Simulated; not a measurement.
# TiTe2 (P-3m1): settings compared

One crystal, TiTe2, is run at these levels: revPBE, BLYP, r2SCAN, HF; tasks: band structure.

Everything below comes from runs of the program. Logs are shortened: lines on timing, memory, paths and dates and some standing lists are left out, and cuts for length are marked.

### Step 1. Starting point

The structure is trigonal, space group P-3m1 (No. 164). Conventional cell: a = 3.777 Å, b = 3.777 Å, c = 6.498 Å, α = 90.00°, β = 90.00°, γ = 120.00°. Te (site symmetry 3m) is surrounded by 3 Ti at 2.77 Å. Ti (site symmetry -3m) is surrounded by 6 Te at 2.77 Å.

### Step 2. Band structure, revPBE

input.yaml reads:

```yaml
crystal:
  lattice:
    - [3.777, 0.0, 0.0]
    - [-1.8885, 3.2709779501, 0.0]
    - [0.0, 0.0, 6.498]
  atoms:
    - { symbol: Te, position: [0.3333333333, 0.6666666667, 0.7372] }
    - { symbol: Te, position: [0.6666666667, 0.3333333333, 0.2628] }
    - { symbol: Ti, position: [0.0, 0.0, 0.0] }
hamiltonian:
  xc: revpbe
  pseudopotentials: { kind: paw }
kpoints:
  mp_grid: { grid: [8, 8, 4] }
  band_path:
    path:
      - [[0.0, 0.0, 0.0], [0.5, 0.0, 0.0], [0.3333333333, 0.3333333333, 0.0], [0.0, 0.0, 0.0], [0.0, 0.0, 0.5], [0.5, 0.0, 0.5], [0.3333333333, 0.3333333333, 0.5], [0.0, 0.0, 0.5]]
      - [[0.5, 0.0, 0.5], [0.5, 0.0, 0.0]]
      - [[0.3333333333, 0.3333333333, 0.0], [0.3333333333, 0.3333333333, 0.5]]
    npoints: 14
scf:
  occupations: { method: fermi_dirac, width: 0.05 }
  n_extra_bands: 7
output:
  forces: true
  stress: true
  eigenvalues: true
  fatbands: true
```

Potentials or basis: built-in PAW.

Started as:

```bash
dft run input.yaml --threads 2 --pin off --max-ram 5632MiB --backend cpu --events-out ev --progress --plain --runs-dir out
```

The program printed:

```text
Warning: RAYON_NUM_THREADS=2 ignored (pool sized by the plan → 2); use --threads N
scf.n_extra_bands = 7 over 22 filled bands (N_el = 44.0): the run solves 29 bands
Engine: dft, x86_64-unknown-linux-gnu
Pseudopotentials: kind: paw
Pseudopotential: Te, paw, valence charge 16, recommended cutoff 420 eV (normal), Te.paw
Pseudopotential: Ti, paw, valence charge 12, recommended cutoff 420 eV (normal), Ti.paw
Functional definition: revPBE
  parameter kappa = 1.245
  parameter beta = 0.06672455060314922
  exchange = pbe_x(kappa = kappa, mu = beta*pi^2/3)
  correlation = pbe_c(beta = beta)
Crystal: 3 atoms, lattice volume = 80.279 Å³
Basis set: ecut = 420 eV, 1581 PW (Γ), exchange–correlation on 54×54×90 points (8 copies of the dense FFT grid, shifted against one another)
Bands: 29, of which v1, the nominal top of the filled ones, is band 22 counted from 1 (21 counted from 0)
Symmetry: 12 space group operations
Space group: P-3m1 (ITA 164), of the structure as read, at distance tolerance 4.3e-5 Å
k-points: 35 of 256
Non-local potential: Te, projectors of the file, l = 0: 2, l = 1: 2, l = 2: 2, l = 3: 2
Non-local potential: Ti, projectors of the file, l = 0: 3, l = 1: 2, l = 2: 3, l = 3: 1
PAW form: soft (Blöchl's): semilocal exchange-correlation on the pseudo side does not see the compensation charge
PAW frozen core: Te, regenerated for the run's functional, and the local potential with it (the file was generated under x = pbe(κ = 0.804, μ = 0.2195149727645171), c = pbe(β = 0.06672455060314922))
PAW frozen core: Ti, regenerated for the run's functional, and the local potential with it (the file was generated under x = pbe(κ = 0.804, μ = 0.2195149727645171), c = pbe(β = 0.06672455060314922))
PAW one-centre angular grid: Te, 590 points (default); XC on 64 Gauss nodes
PAW one-centre angular grid: Ti, 590 points (default); XC on 64 Gauss nodes
Initial density: superposition of atomic densities (neutral atoms: chi_scale 0, normalization atom), corrected by the library's trained network
Initial wavefunctions: pseudopotential atomic-orbital guess
Functional: x = revpbe(κ = 1.245, μ = 0.2195149727645171), c = pbe(β = 0.06672455060314922)
SCF iter   1: F=—  HF=-16477.382369 eV  |F-HF|=—  |Δ(HF+E_count)|=         —  Δρ=3.78e-3  dr2=2.27e-2  ethr=1.77e-3  ⟨swp⟩=6.4  Hψ=4669  notcnv=0  defer=1
preconditioner: auto → LDOS  [metal: Δε(μ)=0.064 eV  Ē_g=7.501 eV  σ=0.050 eV  W_gap=0.31  n_scr=22 (ndim 8)  ℏωp=16.6 eV  f_vac=0.014  D(μ)=1.33/eV (n_scr^D=2)  β→1.0]
SCF iter   2: F=—  HF=-16477.383830 eV  |F-HF|=—  |Δ(HF+E_count)|=   1.46e-3  Δρ=4.21e-3  dr2=3.06e-2  ethr=5.16e-5  ⟨swp⟩=2.1  Hψ=2212  notcnv=0  defer=23
SCF iter   3: F=—  HF=-16477.380392 eV  |F-HF|=—  |Δ(HF+E_count)|=   3.44e-3  Δρ=6.48e-4  dr2=7.62e-4  ethr=5.16e-5  ⟨swp⟩=2.1  Hψ=1224  notcnv=0  defer=23
SCF iter   4: F=—  HF=-16477.380372 eV  |F-HF|=—  |Δ(HF+E_count)|=   2.06e-5  Δρ=1.83e-4  dr2=4.04e-5  ethr=1.73e-6  ⟨swp⟩=2.3  Hψ=1294  notcnv=0  defer=23
SCF iter   5: F=—  HF=-16477.380339 eV  |F-HF|=—  |Δ(HF+E_count)|=   3.23e-5  Δρ=5.42e-5  dr2=5.96e-6  ethr=9.19e-8  ⟨swp⟩=2.0  Hψ=1724  notcnv=0  defer=23
SCF iter   6: F=—  HF=-16477.380339 eV  |F-HF|=—  |Δ(HF+E_count)|=   5.41e-7  Δρ=1.69e-5  dr2=1.45e-7  ethr=1.35e-8  ⟨swp⟩=2.3  Hψ=1572  notcnv=0  defer=23
SCF iter   7: F=-16477.380339 eV  HF=-16477.380339 eV  |F-HF|=1.40e-8  |Δ(HF+E_count)|=   9.48e-8  Δρ=4.27e-6  dr2=2.29e-8  ethr=2.27e-10  ⟨swp⟩=8.2  Hψ=4130  notcnv=0
SCF 1 converged in 7 iterations: F = -16477.380339 eV  dr2 = 2.29e-8
NSCF: frozen V_eff on 129 k-points
SCF converged after 7 iterations
Free energy (F): -16477.380339 eV
Harris-Foulkes:  -16477.380339 eV  (|F-HF|=1.40e-8)
Internal energy: -16477.369076 eV  (E = F + TS)
E sigma→0 (E₀):  -16477.374707 eV
Entropy (-TS):   -0.011263 eV (-3.754 meV/atom)
Fermi energy:    10.343644 eV
--- Per-component energies (eV) ---
  E_band       = -666.137540
  E_kinetic    = 632.853282
  E_local      = -3431.874513  (includes V_loc(G=0)·N_el)
  E_nonlocal   = -614.137568
  E_hartree    = 2003.762056
  E_xc         = -346.854300
  E_vxc        = -330.685622  (∫ρ·V_xc dr)
  E_paw        = -10388.082693  (= ΣΔE_a)
  E_vpaw       = -929.814674  (= ΣTr[D̂ρ^β])
  E_aug_tail   = -0.000212  (compensation charges beyond the density's cutoff)
  E_ewald      = -4332.941691
  E_core_change = -0.093437  (= ΣΔE_core)
  E_smearing   = -0.011263  (= −TS)
  E_closure    = -0.000000  (closes the sum)
  Σ components = -16477.380339   (vs F -16477.380339, Δ=0.00e0)
--- Forces (eV/Å), atoms counted from 1 ---
  atom   1  Te    -0.00000000    -0.00000000    -0.07137340
  atom   2  Te     0.00000000     0.00000000     0.07137340
  atom   3  Ti    -0.00000000     0.00000000     0.00000000
  max |Σ_I F_I| component: 1.05e-30 eV/Å
--- Stress (GPa, compression-positive) ---
        2.078239       0.000000      -0.000000
        0.000000       2.078239      -0.000000
       -0.000000       0.000000       2.760341
  P = ⅓ Tr σ = 2.3056 GPa (23.056 kbar)
--- Band table (eV; the first three rows and the last of 35) ---
  k-point 0: bands = ["-47.2296", "-26.1907", "-26.1907", "-26.1866", "-26.1866", "-26.1679", "-26.1679", "-26.1662", "-26.1662", "-26.1590", "-26.1570", "-23.4291", "-23.4291", "-23.4012", "-2.0490", "-0.5446", "5.1306", "8.6649", "8.6649", "10.7126", "10.7540", "10.7540", "10.9074", "11.4098", "11.4098", "13.3993", "13.3993", "15.4881", "16.3614"]
  k-point 1: bands = ["-47.2296", "-26.1918", "-26.1918", "-26.1857", "-26.1857", "-26.1676", "-26.1676", "-26.1663", "-26.1663", "-26.1587", "-26.1573", "-23.4291", "-23.4291", "-23.4012", "-1.8882", "-0.8385", "5.7692", "8.6996", "8.6996", "9.3337", "10.7483", "10.7483", "11.2432", "11.2432", "11.3031", "13.6192", "13.6192", "15.6627", "17.2610"]
  k-point 2: bands = ["-47.2296", "-26.1927", "-26.1927", "-26.1851", "-26.1851", "-26.1670", "-26.1670", "-26.1666", "-26.1666", "-26.1581", "-26.1579", "-23.4291", "-23.4291", "-23.4012", "-1.5370", "-1.3099", "7.0478", "7.7178", "8.7366", "8.7366", "10.7437", "10.7437", "11.0935", "11.0935", "11.3795", "13.8282", "13.8282", "15.9238", "17.3352"]
  k-point 34: bands = ["-47.2268", "-26.1920", "-26.1849", "-26.1835", "-26.1812", "-26.1701", "-26.1695", "-26.1675", "-26.1661", "-26.1524", "-26.1522", "-23.4668", "-23.4532", "-23.3802", "-0.0787", "0.0163", "5.9690", "6.1827", "7.1212", "7.3589", "8.5336", "8.7838", "11.0651", "11.4620", "11.5347", "12.9660", "13.6202", "15.6355", "16.0820"]
```

bands.tsv:

```text
# k_distance	band_0	band_1	band_2	band_3	band_4	band_5	band_6	band_7	band_8	band_9	band_10	band_11	band_12	band_13	band_14	band_15	band_16	band_17	band_18	band_19	band_20	band_21	band_22	band_23	band_24	band_25	band_26	band_27	band_28
# fermi_ev = 10.343644
[... 147 lines left out ...]
6.663845	-57.570348	-36.535292	-36.528067	-36.528067	-36.524408	-36.513227	-36.513227	-36.511884	-36.509582	-36.495934	-36.495934	-33.804213	-33.804213	-33.723515	-10.341905	-10.341905	-4.050702	-4.050702	-3.705883	-3.193149	-1.718455	-1.718455	1.007618	1.018886	1.018886	2.970603	2.970603	5.728904	5.728904
6.698378	-57.570348	-36.535317	-36.528070	-36.528070	-36.524389	-36.513231	-36.513231	-36.511868	-36.509591	-36.495926	-36.495926	-33.804213	-33.804213	-33.723515	-10.341798	-10.341798	-4.054517	-4.054517	-3.689335	-3.213221	-1.711416	-1.711416	1.007695	1.014835	1.014835	2.984883	2.984883	5.702051	5.702051
```

Run time: 3.4 s. Hardware: 2 threads of Intel Xeon 6975P-C (Granite Rapids), shared host; peak memory 0.54 GiB.

Results:

```yaml
Free_energy: -16477.3803 eV
Pressure: 2.3 GPa
Largest_force: 0.071 eV/Å
Band_gap_on_the_k_mesh: none (metal or under the smearing width)
```

Forces in eV/Å, atoms in the order of the input:
```
Te   0.000  0.000 -0.071
Te   0.000  0.000  0.071
Ti   0.000  0.000  0.000
```

Stress tensor (GPa, compression positive):
```
2.08 0.00 0.00
0.00 2.08 0.00
0.00 0.00 2.76
```

Levels at the corners of the path, in eV from the Fermi level:
```csv
point,band 18,band 19,band 20,band 21,band 22,band 23,band 24,band 25,band 26,band 27
Γ,-1.68,-1.68,0.37,0.41,0.41,0.56,1.07,1.07,3.06,3.06
M,-3.69,-2.72,-2.39,-1.75,-1.14,0.03,1.17,1.50,2.43,3.34
K,-3.65,-3.65,-2.37,-2.35,-2.35,1.00,1.44,1.44,2.07,2.07
Γ,-1.68,-1.68,0.37,0.41,0.41,0.56,1.07,1.07,3.06,3.06
A,-2.63,-1.61,-1.61,0.40,0.40,0.75,0.75,1.04,3.48,3.48
L,-4.54,-2.41,-2.03,-0.99,-0.61,-0.25,1.16,1.48,2.61,3.49
H,-4.05,-3.69,-3.21,-1.71,-1.71,1.01,1.01,1.01,2.98,2.98
A,-2.63,-1.61,-1.61,0.40,0.40,0.75,0.75,1.04,3.48,3.48
L,-4.54,-2.41,-2.03,-0.99,-0.61,-0.25,1.16,1.48,2.61,3.49
M,-3.69,-2.72,-2.39,-1.75,-1.14,0.03,1.17,1.50,2.43,3.34
K,-3.65,-3.65,-2.37,-2.35,-2.35,1.00,1.44,1.44,2.07,2.07
H,-4.05,-3.69,-3.21,-1.71,-1.71,1.01,1.01,1.01,2.98,2.98
```

Caveat: spin-orbit coupling is left out, which moves the levels of the heavy elements; this functional lacks dispersion, which binds the layers, so the pressure and a relaxed spacing across them are unreliable; the PAW data sets come from PBE, with cores solved anew for the run's functional, which leaves a small shift of forces and pressure.

### Step 3. Band structure, BLYP

input.yaml, as its differences from that of step 2:

```diff
@@ -10,3 +10,3 @@
 hamiltonian:
-  xc: revpbe
+  xc: blyp
   pseudopotentials: { kind: paw }
@@ -27,2 +27,2 @@
   eigenvalues: true
-  fatbands: true
+  fatbands: false
```

Potentials or basis: built-in PAW.

Started as:

```bash
dft run input.yaml --threads 2 --pin off --max-ram 5632MiB --backend cpu --events-out ev --progress --plain --runs-dir out
```

The program printed:

```text
Warning: RAYON_NUM_THREADS=2 ignored (pool sized by the plan → 2); use --threads N
scf.n_extra_bands = 7 over 22 filled bands (N_el = 44.0): the run solves 29 bands
[... 4 set-up lines as earlier in the session ...]
Functional definition: BLYP
  parameter beta = 0.0042
  parameter a = 0.04918
  parameter b = 0.132
  parameter c = 0.2533
  parameter d = 0.349
  exchange = b88_x(beta = beta)
  correlation = lyp_c(a = a, b = b, c = c, d = d)
Crystal: 3 atoms, lattice volume = 80.279 Å³
Basis set: ecut = 420 eV, 1581 PW (Γ), exchange–correlation on 54×54×90 points (8 copies of the dense FFT grid, shifted against one another)
Bands: 29, of which v1, the nominal top of the filled ones, is band 22 counted from 1 (21 counted from 0)
[... 2 set-up lines as earlier in the session ...]
k-points: 35 of 256
[... 9 set-up lines as earlier in the session ...]
Functional: x = b88, c = lyp
SCF iter   1: F=—  HF=-16502.268115 eV  |F-HF|=—  |Δ(HF+E_count)|=         —  Δρ=6.15e-3  dr2=3.91e-2  ethr=1.77e-3  ⟨swp⟩=6.4  Hψ=4664  notcnv=0
preconditioner: auto → LDOS  [metal: Δε(μ)=0.061 eV  Ē_g=7.471 eV  σ=0.050 eV  W_gap=0.29  n_scr=22 (ndim 8)  ℏωp=16.6 eV  f_vac=0.014  D(μ)=1.33/eV (n_scr^D=2)  β→1.0]
SCF iter   2: F=—  HF=-16502.256452 eV  |F-HF|=—  |Δ(HF+E_count)|=   1.17e-2  Δρ=2.16e-3  dr2=6.77e-3  ethr=8.88e-5  ⟨swp⟩=3.1  Hψ=2289  notcnv=0  defer=10
SCF iter   3: F=—  HF=-16502.254787 eV  |F-HF|=—  |Δ(HF+E_count)|=   1.66e-3  Δρ=8.10e-4  dr2=1.71e-3  ethr=1.54e-5  ⟨swp⟩=2.0  Hψ=1975  notcnv=0  defer=10
SCF iter   4: F=—  HF=-16502.254604 eV  |F-HF|=—  |Δ(HF+E_count)|=   1.83e-4  Δρ=4.43e-4  dr2=2.04e-4  ethr=3.88e-6  ⟨swp⟩=2.0  Hψ=1151  notcnv=0  defer=10
SCF iter   5: F=—  HF=-16502.254565 eV  |F-HF|=—  |Δ(HF+E_count)|=   3.89e-5  Δρ=1.34e-4  dr2=1.78e-5  ethr=4.64e-7  ⟨swp⟩=2.7  Hψ=1743  notcnv=0  defer=10
SCF iter   6: F=—  HF=-16502.254579 eV  |F-HF|=—  |Δ(HF+E_count)|=   1.43e-5  Δρ=1.71e-5  dr2=2.51e-7  ethr=4.04e-8  ⟨swp⟩=2.0  Hψ=1345  notcnv=0  defer=10
SCF iter   7: F=-16502.254579 eV  HF=-16502.254579 eV  |F-HF|=2.30e-8  |Δ(HF+E_count)|=   1.37e-7  Δρ=5.11e-6  dr2=4.10e-8  ethr=2.27e-10  ⟨swp⟩=7.4  Hψ=4490  notcnv=0
SCF 1 converged in 7 iterations: F = -16502.254579 eV  dr2 = 4.10e-8
NSCF: frozen V_eff on 129 k-points
SCF converged after 7 iterations
Free energy (F): -16502.254579 eV
Harris-Foulkes:  -16502.254579 eV  (|F-HF|=2.30e-8)
Internal energy: -16502.243761 eV  (E = F + TS)
E sigma→0 (E₀):  -16502.249170 eV
Entropy (-TS):   -0.010819 eV (-3.606 meV/atom)
Fermi energy:    10.679208 eV
--- Per-component energies (eV) ---
  E_band       = -647.764744
  E_kinetic    = 636.790404
  E_local      = -3440.479186  (includes V_loc(G=0)·N_el)
  E_nonlocal   = -615.530631
  E_hartree    = 2010.663228
  E_xc         = -341.703017
  E_vxc        = -324.085683  (∫ρ·V_xc dr)
  E_paw        = -10419.004342  (= ΣΔE_a)
  E_vpaw       = -925.785134  (= ΣTr[D̂ρ^β])
  E_aug_tail   = -0.000266  (compensation charges beyond the density's cutoff)
  E_ewald      = -4332.941691
  E_core_change = -0.038259  (= ΣΔE_core)
  E_smearing   = -0.010819  (= −TS)
  E_closure    = -0.000000  (closes the sum)
  Σ components = -16502.254579   (vs F -16502.254579, Δ=0.00e0)
--- Forces (eV/Å), atoms counted from 1 ---
  atom   1  Te    -0.00000000    -0.00000000    -0.03829149
  atom   2  Te     0.00000000     0.00000000     0.03829149
  atom   3  Ti     0.00000000     0.00000000     0.00000000
  max |Σ_I F_I| component: 6.94e-18 eV/Å
--- Stress (GPa, compression-positive) ---
        5.402764       0.000000       0.000000
        0.000000       5.402764      -0.000000
        0.000000       0.000000       4.745423
  P = ⅓ Tr σ = 5.1837 GPa (51.837 kbar)
--- Band table (eV; the first three rows and the last of 35) ---
  k-point 0: bands = ["-46.7130", "-25.7178", "-25.7178", "-25.7134", "-25.7134", "-25.6942", "-25.6942", "-25.6925", "-25.6925", "-25.6854", "-25.6834", "-23.0409", "-23.0409", "-23.0139", "-1.7324", "-0.2804", "5.5731", "8.9683", "8.9683", "11.0499", "11.0499", "11.0508", "11.2043", "11.6888", "11.6888", "13.6545", "13.6545", "16.1113", "16.8124"]
  k-point 1: bands = ["-46.7130", "-25.7190", "-25.7190", "-25.7125", "-25.7125", "-25.6938", "-25.6938", "-25.6926", "-25.6926", "-25.6851", "-25.6837", "-23.0409", "-23.0409", "-23.0140", "-1.5747", "-0.5611", "6.1955", "9.0029", "9.0029", "9.6844", "11.0449", "11.0449", "11.5233", "11.5233", "11.6114", "13.8686", "13.8686", "16.2875", "17.7181"]
  k-point 2: bands = ["-46.7130", "-25.7199", "-25.7199", "-25.7118", "-25.7118", "-25.6932", "-25.6932", "-25.6929", "-25.6929", "-25.6845", "-25.6843", "-23.0409", "-23.0409", "-23.0140", "-1.2261", "-1.0219", "7.4634", "8.0819", "9.0397", "9.0397", "11.0408", "11.0408", "11.3746", "11.3746", "11.6881", "14.0703", "14.0703", "16.5546", "17.8789"]
  k-point 34: bands = ["-46.7101", "-25.7193", "-25.7119", "-25.7104", "-25.7079", "-25.6964", "-25.6958", "-25.6938", "-25.6923", "-25.6788", "-25.6786", "-23.0787", "-23.0651", "-22.9924", "0.1554", "0.2530", "6.4135", "6.6333", "7.5406", "7.7662", "8.8433", "9.0992", "11.3825", "11.7442", "11.8210", "13.2657", "13.8810", "16.1714", "16.5767"]
```

It took 2.6 s on 2 threads of Intel Xeon 6975P-C (Granite Rapids), shared host; peak memory 0.54 GiB.

Results:

```
Free energy            : -16502.2546 eV
Pressure               : 5.2 GPa
Largest force          : 0.038 eV/Å
Band gap on the k mesh : none (metal or under the smearing width)
```

Forces on the atoms (eV/Å):
```
Te   0.000  0.000 -0.038
Te   0.000  0.000  0.038
Ti   0.000  0.000  0.000
```

Stress tensor (GPa, compression positive):
```
5.40 0.00 0.00
0.00 5.40 0.00
0.00 0.00 4.75
```

Levels at the corners of the path, in eV from the Fermi level:
```csv
point,band 19,band 20,band 21,band 22,band 23,band 24,band 25,band 26
Γ,-1.71,0.37,0.37,0.37,0.53,1.01,1.01,2.98
M,-2.64,-2.36,-1.79,-1.12,0.04,1.09,1.44,2.41
K,-3.57,-2.30,-2.30,-2.30,0.97,1.37,1.37,2.01
Γ,-1.71,0.37,0.37,0.37,0.53,1.01,1.01,2.98
A,-1.64,-1.64,0.36,0.36,0.70,0.70,1.01,3.39
L,-2.41,-2.05,-0.96,-0.60,-0.22,1.09,1.41,2.54
H,-3.61,-3.13,-1.74,-1.74,0.97,0.97,0.97,2.93
A,-1.64,-1.64,0.36,0.36,0.70,0.70,1.01,3.39
L,-2.41,-2.05,-0.96,-0.60,-0.22,1.09,1.41,2.54
M,-2.64,-2.36,-1.79,-1.12,0.04,1.09,1.44,2.41
K,-3.57,-2.30,-2.30,-2.30,0.97,1.37,1.37,2.01
H,-3.61,-3.13,-1.74,-1.74,0.97,0.97,0.97,2.93
```

Caveat: spin-orbit coupling is left out, which moves the levels of the heavy elements; this functional lacks dispersion, which binds the layers, so the pressure and a relaxed spacing across them are unreliable; the PAW data sets come from PBE, with cores solved anew for the run's functional, which leaves a small shift of forces and pressure.

### Step 4. Band structure, r2SCAN

input.yaml, as its differences from that of step 3:

```diff
@@ -10,3 +10,3 @@
 hamiltonian:
-  xc: blyp
+  xc: r2scan
   pseudopotentials: { kind: paw }
```

Started as:

```bash
dft run input.yaml --threads 2 --pin off --max-ram 5632MiB --backend cpu --events-out ev --progress --plain --runs-dir out
```

It took 4.7 s on 2 threads of Intel Xeon 6975P-C (Granite Rapids), shared host; peak memory 0.72 GiB.

Results (log left out):

| Item | Value |
| --- | --- |
| Free energy | -16496.4934 eV |
| Pressure | 0.9 GPa |
| Largest force | 0.217 eV/Å |
| Band gap on the k mesh | none (metal or under the smearing width) |

Forces on the atoms (eV/Å):
```
Te   0.000  0.000  0.217
Te   0.000  0.000 -0.217
Ti   0.000  0.000  0.000
```

Stress tensor (GPa, compression positive):
```
1.15 0.00 0.00
0.00 1.15 0.00
0.00 0.00 0.49
```

Levels at the corners of the path, in eV from the Fermi level:
```tsv
point	band 20	band 21	band 22	band 23	band 24	band 25
Γ	0.41	0.41	0.44	0.45	0.97	0.97
M	-2.60	-2.01	-1.34	0.06	1.21	1.60
K	-2.61	-2.57	-2.57	1.10	1.49	1.49
Γ	0.41	0.41	0.44	0.45	0.97	0.97
A	-1.85	0.40	0.40	0.64	0.64	1.14
L	-2.29	-1.17	-0.80	-0.21	1.21	1.58
H	-3.47	-1.96	-1.96	1.08	1.08	1.11
A	-1.85	0.40	0.40	0.64	0.64	1.14
L	-2.29	-1.17	-0.80	-0.21	1.21	1.58
M	-2.60	-2.01	-1.34	0.06	1.21	1.60
K	-2.61	-2.57	-2.57	1.10	1.49	1.49
H	-3.47	-1.96	-1.96	1.08	1.08	1.11
```

Caveat: spin-orbit coupling is left out, which moves the levels of the heavy elements; the PAW data sets come from PBE, with cores solved anew for the run's functional, which leaves a small shift of forces and pressure.

(Continued in part 2 of 2.)
